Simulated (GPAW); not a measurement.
**TbZn in GPAW: convergence with convergence criteria**

The system is TbZn.

```
Tb Zn
1.0
     3.56600    0.00000    0.00000
     0.00000    3.56600    0.00000
     0.00000    0.00000    3.56600
Tb Zn
1 1
Direct
  0.00000 0.00000 0.00000
  0.50000 0.50000 0.50000
```

| Quantity | Value |
| --- | --- |
| Program | GPAW 26.7.0 |
| Task | convergence study |
| Functional | PBE |
| Potentials or basis | GPAW PAW data sets (gpaw-data 1.2.1) |
| Cutoff | 800 eV |
| Basis | pw |
| k mesh | 6 × 6 × 6 |
| Occupations | fermi-dirac, width 0.05 eV |
| Spin | collinear spin, ferromagnetic start |
| Starting moments | [6.0, 0.0] μB |

These are the settings of the first run; the series varies convergence criteria, with any setting tied to it.

Hardware: 1 thread of Arm Neoverse V1 (shared host).

**Question.** The values tried are density=0.001 energy=0.01 eigenstates=0.0001, default, density=1e-05 energy=1e-05, density=1e-05 forces=0.0001, density=1e-06 energy=1e-06 eigenstates=1e-10, loosest first. From which on does the pressure stay within 0.1 GPa of the tightest run that finished?

**Answer.** From default on.

| convergence criteria | energy less the tightest run, at zero smearing (meV/atom) | pressure (GPa) | SCF cycles | CPU time (s) | peak memory (GiB) |
| --- | --- | --- | --- | --- | --- |
| density=0.001 energy=0.01 eigenstates=0.0001 | 0.21 | 1.54 | 11 | 60 | 0.23 |
| default | 0.01 | 1.30 | 15 | 81 | 0.23 |
| density=1e-05 energy=1e-05 | 0.00 | 1.31 | 17 | 87 | 0.23 |
| density=1e-05 forces=0.0001 | 0.00 | 1.31 | 18 | 90 | 0.23 |
| density=1e-06 energy=1e-06 eigenstates=1e-10 | 0.00 | 1.31 | 19 | 98 | 0.23 |

Against the tightest run, the energy stays within 1 meV/atom from density=0.001 energy=0.01 eigenstates=0.0001 on. The tightest run that finished is the yardstick and may itself not be fully converged.

Caveat, for the tightest run too: one-centre terms of the f shell are cut off; the magnetic or orbital state may not be the lowest. The state reached can hang on the start; a lower one may exist.
